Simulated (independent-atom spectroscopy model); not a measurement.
Calculated for a thin film: kinematic factor at the mean atomic weight, Rutherford cross section in the laboratory frame with L'Ecuyer screening, area = atoms × cross section. Energy loss, isotope splitting and nuclear resonances are left out, resolution is ideal, and atoms about as light as the ion give no peak. Conditions: 1.5 MeV ⁴He ions, scattering angle 170°.

Question: Which composition gives this spectrum?

| energy (keV) | relative intensity |
| --- | --- |
| 642 | 10.2 |
| 998 | 16.2 |
| 1294 | 100.0 |

In this model the signal per atom, relative to the largest, is 0.0340 for the peak at 642, 0.162 for the peak at 998, 1.00 for the peak at 1294.

A. KAgF₄
B. KAgF₃
C. K₂Ag₂F
D. K₂AgF₄

Answer: B. Assignments: 642 F, 998 K, 1294 Ag. Intensity over signal per atom gives F 10.2/0.0340 ≈ 300, K 16.2/0.162 ≈ 100, Ag 100.0/1.00 ≈ 100, in the ratio 3 : 1 : 1.
